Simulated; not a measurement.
Pa under changes of volume

One of the cells (25.441 Å³/atom); the others are scaled copies at fixed shape and fractional positions:

```xyz
1
Lattice="-1.9755 1.9755 1.6297 1.9755 -1.9755 1.6297 1.9755 1.9755 -1.6297" Properties=species:S:1:pos:R:3 pbc="T T T"
Pa    0.0000    0.0000    0.0000
```

* Program: an electronic-structure code
* Functional: PBE
* Potentials or basis: built-in PAW
* Cutoff: 420 eV (not typed: the program's choice for these potentials)
* k mesh: 11 × 11 × 11
* Occupations: fermi-dirac, width 0.05 eV
* Spin: no spin polarisation

```csv
volume (Å³/atom),energy over the lowest point (meV/atom),pressure (GPa)
23.944,6.75,3.3
24.443,0.18,1.1
24.942,0.00,-0.9
25.441,?,?
25.939,16.91,-4.3
26.438,33.04,-5.8
```

Problem. What does the run at 25.441 Å³/atom give?

Solution. Energy over the lowest point 5.74 meV/atom; pressure -2.7 GPa.

Worked out: A Birch-Murnaghan fit of order 3 (a polynomial in V^(-2/3)) to the other rows has its minimum at 24.70 Å³/atom with B0 = V·E''(V) = 98 GPa and B' = 3.2 at fixed shape and positions, which overstates the stiffness. It gives 5.76 meV/atom at 25.441 Å³/atom, against the run's 5.74, and -dE/dV = -2.7 GPa, against -2.7.

Energies are extrapolated to zero smearing.

Time and hardware: 6 timed runs behind this (PBE single point) took 2 to 2.7 s of wall time each (median 2.2 s), on one thread of Intel Xeon at 2.3 GHz. Launch command: `dft run input.yaml --threads 1 --pin off --max-ram 3584MiB --backend cpu --events-out ev --progress --plain --runs-dir out`. The hosts were shared, so the times are rough. The program was a development build.
